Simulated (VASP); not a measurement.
A run of VASP 6.6.1:

The input POSCAR:

```
AlAs
1.0
    0.0000000000      2.8304000000      2.8304000000
    2.8304000000      0.0000000000      2.8304000000
    2.8304000000      2.8304000000      0.0000000000
As Al
1 1
Direct
    0.7500000000      0.7500000000      0.7500000000
    0.0000000000      0.0000000000      0.0000000000
```

The input INCAR.step1:

```
PREC     = Accurate       # precision mode
ENCUT    = 520            # plane-wave cutoff, eV
EDIFF    = 1E-5           # SCF threshold, eV
ISMEAR   = 0              # smearing method
SIGMA    = 0.02           # smearing width, eV
LREAL    = False          # projectors in reciprocal space
LASPH    = True           # aspherical terms in the spheres
NELM     = 80             # most SCF steps
ALGO     = Normal         # electronic algorithm
ISIF     = 2              # what is computed and relaxed
LWAVE    = True           # write WAVECAR
MAGMOM   = 0 0 0 0 0 0    # initial moments
LORBIT   = 11             # projections on sites
LSORBIT  = True           # spin-orbit coupling
GGA_COMPAT= False        
NBANDS   = 20             # bands
GGA      = PE             # functional
KPAR     = 4
```

INCAR.step2

```
PREC     = Accurate       # precision mode
ENCUT    = 520            # plane-wave cutoff, eV
EDIFF    = 1E-6           # SCF threshold, eV
ISMEAR   = 0              # smearing method
SIGMA    = 0.02           # smearing width, eV
LREAL    = False          # projectors in reciprocal space
LASPH    = True           # aspherical terms in the spheres
NELM     = 80             # most SCF steps
ALGO     = Normal         # electronic algorithm
ISIF     = 2              # what is computed and relaxed
LWAVE    = False          # write WAVECAR
LCHARG   = True           # write CHGCAR
MAGMOM   = 0 0 0 0 0 0    # initial moments
LORBIT   = 11             # projections on sites
LSORBIT  = True           # spin-orbit coupling
GGA_COMPAT= False        
GGA      = PE             # functional
LHFCALC  = True           # exact exchange
HFSCREEN = 0.2            # screening, 1/A
PRECFOCK = Fast         
LVHAR    = True         
NBANDS   = 20             # bands
ISTART   = 1            
KPAR     = 4
```

File KPOINTS:

```
regular mesh
0
Gamma
  6 6 6
```

Potentials or basis: VASP PAW PBE potentials, release 64 (As, Al).

The run is started by

```console
$ cat potpaw_PBE.64/As/POTCAR potpaw_PBE.64/Al/POTCAR > POTCAR
$ cp INCAR.step1 INCAR
$ mpirun -np 4 vasp_ncl > vasp.out
$ cp INCAR.step2 INCAR
$ mpirun -np 4 vasp_ncl > vasp.out
```

Hardware: 4 MPI ranks on Intel(R) Xeon(R) 6975P-C (Granite Rapids), with other jobs on the host.

Question: Estimate the wall time of this run.

Answer: Wall time 7.2 min on 4 MPI ranks on Intel(R) Xeon(R) 6975P-C (Granite Rapids), on a shared host, peak memory 0.38 GiB a rank. Counts: scf iterations 10, k points 22.
